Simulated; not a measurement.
An input for a plane-wave PAW code:

```yaml
crystal:
  lattice:
    - [4.1964145007, 0.0, 0.0]
    - [-2.0982072504, 3.6342015624, 0.0]
    - [0.0, 0.0, 12.0866706414]
  atoms:
    - { symbol: Ce, position: [0.0, 0.0, 0.8338421136] }
    - { symbol: Ce, position: [0.0, 0.0, 0.1661578864] }
    - { symbol: I, position: [0.3333333333, 0.6666666667, 0.3451562968] }
    - { symbol: I, position: [0.6666666667, 0.3333333333, 0.6548437032] }
    - { symbol: Si, position: [0.3333333333, 0.6666666667, 0.994622457] }
    - { symbol: Si, position: [0.6666666667, 0.3333333333, 0.005377543] }
basis:
  ecutwfc: 500
  ecutrho_ratio: 4
kpoints:
  mp_grid: { grid: [8, 8, 4] }
hamiltonian:
  xc: r2scan
scf:
  occupations: { method: gaussian, width: 0.05 }
output:
  forces: true
  stress: true
  eigenvalues: true
```

Launched as:
```sh
dft run input.yaml --threads 4 --pin off --max-ram 7168MiB --backend cpu --events-out ev --progress --plain --runs-dir out
```

The chain of runs began from a structure of the Materials Project database, expanded in volume; all values here are this work's own. Such entries can be computed or ordered models and not known phases.

Question: Before reading the output: what should come out?

Answer: Pressure -2.6 GPa, gap on the mesh zero (metallic), largest force component 0.770 eV/Å (r²SCAN, scalar-relativistic).

What the program printed, in part:

```
band count auto-derived: 52 (N_el = 66.0; filled up to band 33; 40 by the electrons, moments and atoms)
Pseudopotentials: kind: paw
Pseudopotential: Ce, paw, valence charge 12, recommended cutoff 500 eV (meta_gga), Ce.paw
Pseudopotential: I, paw, valence charge 17, recommended cutoff 500 eV (meta_gga), I.paw
Pseudopotential: Si, paw, valence charge 4, recommended cutoff 500 eV (meta_gga), Si.paw
Crystal: 6 atoms, lattice volume = 184.329 Å³
Basis set: ecut = 500 eV, 4707 PW (Γ), exchange–correlation on 128×128×360 points (64 copies of the dense FFT grid, shifted against one another)
Bands: 52, of which v1, the nominal top of the filled ones, is band 33 counted from 1 (32 counted from 0)
Symmetry: 12 space group operations
Space group: P-3m1 (ITA 164), of the structure as read, at distance tolerance 5.7e-5 Å
k-points: 35 of 256
Initial density: superposition of atomic densities (chi_scale 0.1, normalization cell, long waves of neutral atoms (reshape's long-wave potential 2.85 eV rms, cloud 3.43 Å wide))
Initial wavefunctions: pseudopotential atomic-orbital guess
Functional: x = r2scan, c = r2scan; τ floored in thin density (d = 2e-4 eV/Å³)
```

SCF trace (energy estimate counted from the last row):
```tsv
iteration	ΔE (eV)	density residual (eV)
1	-13.434	1.48e2
2	-12.624	2.04e1
3	-0.168	1.38e0
4	0.101	1.32e-1
5	0.064	5.54e-2
6	0.049	2.92e-2
7	0.057	3.41e-3
8	0.060	4.00e-2
9	1.0e-03	7.83e-3
10	-1.6e-04	3.17e-3
11	2.6e-05	4.18e-5
12	6.0e-06	2.41e-5
13	-1.0e-06	1.91e-5
14	2.0e-06	1.82e-6
15	0.000	2.80e-8
16	0.000	6.64e-9
```

```
SCF 1 converged in 16 iterations: F = -29520.255316 eV  dr2 = 6.64e-9
SCF converged after 16 iterations
Free energy (F): -29520.255316 eV
E sigma→0 (E₀):  -29520.248027 eV
Entropy (-TS):   -0.014578 eV (-2.430 meV/atom)
Fermi energy:    9.301516 eV
--- Forces (eV/Å), atoms counted from 1 ---
  atom   1  Ce     0.00000000     0.00000000     0.77047498
  atom   2  Ce     0.00000000     0.00000000    -0.77047498
  atom   3  I      0.00000000     0.00000000    -0.05014958
  atom   4  I      0.00000000     0.00000000     0.05014958
  atom   5  Si     0.00000000     0.00000000     0.06936343
  atom   6  Si     0.00000000     0.00000000    -0.06936343
--- Stress (GPa, compression-positive) ---
       -2.302419       0.000000       0.000000
        0.000000      -2.302419       0.000000
        0.000000       0.000000      -3.072034
  P = ⅓ Tr σ = -2.5590 GPa (-25.590 kbar)
```

Cost: 38 s on 4 threads of Arm Neoverse V2 (shared host), peak memory 1 GiB.

Scalar-relativistic only: spin–orbit splittings of the heavy atoms' levels are missing. Spin polarisation wasn't allowed in this run, so with an open shell this may not be the ground state. The structure is built of weakly bound layers, and this functional has no dispersion term, so their spacing and all that hangs on it (volume, the soft elastic constants, low modes, dielectric constants) are poorly given.
